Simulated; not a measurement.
# LaIrSi (LaSiIr-type): a single-point run

Wanted: a converged single-point run for LaIrSi (LaSiIr-type), and a check of what comes out. The structure is shown as the input types it.

Program: an electronic-structure code. Level of theory: DFT r2SCAN, scalar-relativistic, plane waves, PAW. These are calculated values, not measurements.

**1. Starting point**

It takes space group P2_13 (No. 198, cubic). Conventional cell: a = 4.490 Å, b = 4.490 Å, c = 4.490 Å, α = 90.00°, β = 90.00°, γ = 90.00°. Around La (site symmetry 3) lie 4 Ir at 2.20 to 2.22 Å and 7 Si at 2.30 to 2.50 Å. Si (site symmetry 3) is surrounded by 3 Ir at 1.63 Å and 4 La at 2.30 to 2.35 Å. Ir (site symmetry 3) has 3 Si at 1.63 Å as nearest neighbours.

Structure file:

```
CELL_PARAMETERS angstrom
4.48971 0.00000 0.00000
0.00000 4.48971 0.00000
0.00000 0.00000 4.48971
ATOMIC_POSITIONS crystal
La 0.13916 0.13916 0.13916
La 0.36084 0.86084 0.63916
La 0.63916 0.36084 0.86084
La 0.86084 0.63916 0.36084
Si 0.84331 0.84331 0.84331
Si 0.65669 0.15669 0.34331
Si 0.34331 0.65669 0.15669
Si 0.15669 0.34331 0.65669
Ir 0.42415 0.42415 0.42415
Ir 0.07585 0.57585 0.92415
Ir 0.92415 0.07585 0.57585
Ir 0.57585 0.92415 0.07585
```

**2. The run**

Contents of input.yaml:

```yaml
crystal:
  lattice:
    - [4.4897133, 0.0, 0.0]
    - [0.0, 4.4897133, 0.0]
    - [0.0, 0.0, 4.4897133]
  atoms:
    - { symbol: La, position: [0.1391638995, 0.1391638995, 0.1391638995] }
    - { symbol: La, position: [0.3608361005, 0.8608361005, 0.6391638995] }
    - { symbol: La, position: [0.6391638995, 0.3608361005, 0.8608361005] }
    - { symbol: La, position: [0.8608361005, 0.6391638995, 0.3608361005] }
    - { symbol: Si, position: [0.8433121899, 0.8433121899, 0.8433121899] }
    - { symbol: Si, position: [0.6566878101, 0.1566878101, 0.3433121899] }
    - { symbol: Si, position: [0.3433121899, 0.6566878101, 0.1566878101] }
    - { symbol: Si, position: [0.1566878101, 0.3433121899, 0.6566878101] }
    - { symbol: Ir, position: [0.4241457197, 0.4241457197, 0.4241457197] }
    - { symbol: Ir, position: [0.0758542803, 0.5758542803, 0.9241457197] }
    - { symbol: Ir, position: [0.9241457197, 0.0758542803, 0.5758542803] }
    - { symbol: Ir, position: [0.5758542803, 0.9241457197, 0.0758542803] }
basis:
  ecutwfc: 500
  ecutrho_ratio: 4
kpoints:
  mp_grid: { grid: [4, 4, 4] }
hamiltonian:
  xc: r2scan
scf:
  occupations: { method: gaussian, width: 0.05 }
  max_iter: 60
output:
  forces: true
  stress: true
```

Command:

```
$ dft run input.yaml --threads 4 --pin off --max-ram 8192MiB --backend cpu --events-out ev --progress --plain --runs-dir out
```

What happens when this is run?

This run ends as converged. It gives a pressure of 1054 GPa and a largest force of 12.2 eV/Å, which is large; a structure far from rest gives such values too, whatever the setting.

All distances are much too short, so cores begin to overlap. The shortest distance in the input is 1.63 Å, between atoms 6 (Si) and 9 (Ir).

The cure: use the intended lattice or bond lengths.

Timing: of two timed runs behind this (inputs of 12 atoms), the shorter took 8 s of wall time and the longer 83 s, on 4 threads of Intel Xeon Platinum 8259CL (Skylake/Cascade Lake). For example: r2SCAN single point, 83 s. The hosts were shared, and the program was a development build.
